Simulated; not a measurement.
# Energy ranking of LiO2 structures

Theory: DFT PBE, scalar-relativistic, plane waves, PAW. All cells share a 420 eV cutoff and Γ-centred k meshes spaced at most about 0.3 Å⁻¹ (about 0.25 or finer for metals, 2π included). Spin is collinear.

Energies over the elements count from the elements' standard structures at the same level (O₂ as a molecule), with no fitted energy shifts.

These are static total energies at zero pressure. The comparison covers the computed candidates alone. The magnetic state reached may not be the lowest.

Invented guesses and database cells were relaxed alike, and ends that match in structure, energy and magnetic state were merged. ΔE counts from the first row. Coordination counts O atoms around Li (those within 1.25 times the shortest such distance or 1.15 times the sum of covalent radii; a plus sign parts nearer from farther groups). The ends were matched against large subsets of the Crystallography Open Database and the Materials Project, so a missing match doesn't prove that a structure is unreported.

```csv
#,reached from,type and space group,atoms,Å³/atom,coordination,ΔE (meV/atom),gap on mesh (eV),moments,in databases
1,a cell as deposited in COD,"marcasite, Pnnm (No. 58)",6,9.6,Li 6,0,0.00,"parallel, 0.3 μB",COD
2,TiO2 type (I4_1/amd),"anatase, I4_1/amd (No. 141)",6,12.5,Li 4+2,1012,0.00,"parallel, 1.3 μB",no match
3,random cell,"beta-cristobalite, Fd-3m (No. 227)",6,27.8,Li 4,1295,0.00,"parallel, 1.2 μB",no match
```

The lowest: Space group Pnnm (No. 58), orthorhombic, a = 3.942 Å, b = 4.927 Å, c = 2.959 Å. Li has 6 O at 2.10–2.12 Å; around O lie 1 O at 1.34 Å and 3 Li at 2.10–2.12 Å. Its energy over the elements is −0.92 eV/atom. It is a structure that the Crystallography Open Database (COD) lists.

```yaml
crystal:
  lattice:
    - [3.94186, 0.00000, 0.00000]
    - [0.00000, 4.92692, 0.00000]
    - [0.00000, 0.00000, 2.95862]
  atoms:
    - { symbol: Li, position: [0.00000, 0.00000, 0.00000] }
    - { symbol: Li, position: [0.50000, 0.50000, 0.50000] }
    - { symbol: O, position: [0.12984, 0.41271, 0.00000] }
    - { symbol: O, position: [0.87016, 0.58729, 0.00000] }
    - { symbol: O, position: [0.62984, 0.08729, 0.50000] }
    - { symbol: O, position: [0.37016, 0.91271, 0.50000] }
```

The second: Space group I4_1/amd (No. 141), tetragonal, a = 3.448 Å, c = 12.595 Å. Li is surrounded by 4 O at 1.96 Å and 2 O at 2.21 Å; O has 2 Li at 1.96 Å, 2 O at 2.14 Å and 1 Li at 2.21 Å. Counting O atoms around Li, the first has Li 6 and the second has Li 4+2. The first holds O–O pairs (shortest 1.34 Å, as in superoxide); in the second the shortest O–O distance is 2.14 Å. Cells relaxed within their symmetry can be saddle points. Some types were kept out of the candidates beforehand, so the set may lack a known form.
